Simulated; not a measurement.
The system is ScAs.

```
CELL_PARAMETERS angstrom
0.00000 2.73200 2.73200
2.73200 0.00000 2.73200
2.73200 2.73200 0.00000
ATOMIC_POSITIONS crystal
As 0.50000 0.50000 0.50000
Sc 0.00000 0.00000 0.00000
```

* Program: an electronic-structure code
* Task: relaxation of cell and atoms
* Functional: LDA
* Potentials or basis: built-in PAW
* Cutoff: 420 eV (not typed: the program's choice for these potentials)
* k mesh: 8 × 8 × 8
* Occupations: fermi-dirac, width 0.05 eV
* Spin: no spin polarisation

At the start: volume 20.39 Å³/atom.

Question: How do energy, volume and symmetry change on relaxing?

Answer: It ends after 5 steps and the volume is 19.20 Å³/atom (-5.8 %); space group Fm-3m (No. 225, to 0.05 Å).

Step by step:
```csv
step,energy change (eV),largest force (eV/Å),volume (Å³)
1,0.0000,0.0000,40.78
2,-0.0184,0.0000,36.73
3,-0.0418,0.0000,38.54
4,-0.0420,0.0000,38.40
5,-0.0417,0.0000,38.40
```

Final structure:
```xyz
2
Lattice="0.0000 2.6777 2.6777 2.6777 0.0000 2.6777 2.6777 2.6777 0.0000" Properties=species:S:1:pos:R:3 pbc="T T T"
As    2.6777    2.6777    2.6777
Sc    0.0000    0.0000    0.0000
```

Caveat: the plane-wave basis is chosen anew once the cell has moved, so the energies of steps on either side of that aren't comparable; the PAW data sets come from PBE, with cores solved anew for the run's functional, which leaves a small shift of forces and pressure.

The LDA cell relaxation behind this (2 atoms in its input) needed 1.6 s of wall time on 2 threads of Intel Xeon 6975P-C (Granite Rapids), with a peak memory of 0.35 GiB. Launch command: `dft run input.yaml --threads 2 --pin off --max-ram 5632MiB --backend cpu --events-out ev --progress --plain --runs-dir out`. The host was shared with other jobs. The program was a development build.
